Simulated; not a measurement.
A crystal relaxed with r2SCAN in a plane-wave code has space group Pbam (No. 55) and a = 5.214 Å, b = 10.158 Å, c = 3.163 Å.

```
atom  site       x       y       z
  Mg    4g  0.0206  0.2847  0.0000
  Pb    2b  0.0000  0.0000  0.5000
  Xx    4h  0.2284  0.8219  0.5000
  Xx    4g  0.2131  0.0976  0.0000
```

The r2SCAN gap is indirect, 1.77 eV (Z to Γ), below the direct gap of 2.08 eV at Γ. With PBE the valence top lies at Z and the conduction bottom at Γ, 1.37 eV higher; the smallest vertical gap, at Γ, is 1.63 eV. Meshes: r2SCAN 6×4×8, PBE 6×4×8. r2SCAN's ε∞ is 3.5, 4.4 and 4.3 along x, y and z.

Q: Which element is Xx?
A. O
B. S
C. Se
D. Te

A: A. Xx is O: a 14-atom cell of Mg2PbO4 (Pbam) from a materials database. Mg is surrounded by 6 O at 2.00–2.32 Å; Pb is surrounded by 6 O at 2.17 Å; O is surrounded by 4 Mg at 2.09–2.32 Å and 1 Pb at 2.17 Å; O is surrounded by 2 Mg at 2.00–2.15 Å and 2 Pb at 2.17 Å.

Spin-unpolarised throughout; all numbers are computed.

Spin-orbit coupling is left out; in compounds of Pb, Bi, Tl or Hg it can lower a gap by up to about 1 eV, split its edges or invert the bands.

For a response run the program warns that the ground state's bands aren't all converged, so ε∞ carries an extra error.

Cost: 5 timed runs behind this (inputs of 14 atoms) took 6.3 to 53 s of wall time each (median 16 s), on one NVIDIA H100 GPU, with 2 threads of AMD EPYC 7R13 (Zen 3). For example: r2SCAN single point, 6.3 s; PBE band structure, 11 s; r2SCAN relaxation, 16 s; PBE relaxation, 19 s. This isn't a like-for-like benchmark. The hosts were shared with other jobs. The program was a development build.
